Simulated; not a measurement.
A run of the program:

File input.yaml:

```yaml
crystal:
  lattice:
    - [-2.05715, 2.05715, 3.383]
    - [2.05715, -2.05715, 3.383]
    - [2.05715, 2.05715, -3.383]
  atoms:
    - { symbol: Sr, position: [0.0, 0.0, 0.0] }
    - { symbol: C, position: [0.588, 0.588, 0.0] }
    - { symbol: C, position: [0.412, 0.412, 0.0] }
kpoints:
  mp_grid: { grid: [9, 9, 9] }
  band_path:
    path:
      - [0.0, 0.0, 0.0]
      - [0.0, 0.0, 0.5]
      - [-0.1848834041, 0.1848834041, 0.5]
      - [-0.3424417021, 0.3424417021, 0.3424417021]
      - [0.0, 0.0, 0.0]
      - [0.5, 0.5, -0.5]
      - [0.3424417021, 0.6575582979, -0.3424417021]
      - [0.0, 0.5, 0.0]
    npoints: 8
scf:
  occupations: { method: fermi_dirac, width: 0.05 }
hamiltonian:
  xc: pbesol
  pseudopotentials: { kind: all_electron, lapw: { basis_error: 0.002 } }
output:
  forces: true
  stress: true
  eigenvalues: true
```

Potentials or basis: all-electron LAPW, scalar-relativistic.

Launch:

```bash
$ dft run input.yaml --threads 2 --pin off --max-ram 6144MiB --backend cpu --events-out ev --progress --plain --runs-dir out
```

Hardware: 2 threads of Arm Neoverse V1, on a shared host.

Task: Estimate the wall time of this run.

Result: Run time: 64 s on 2 threads of Arm Neoverse V1, with other jobs on the host, peak memory 0.96 GiB. Counts: scf iterations 8, plane waves 2367, k points 75, bands 24.
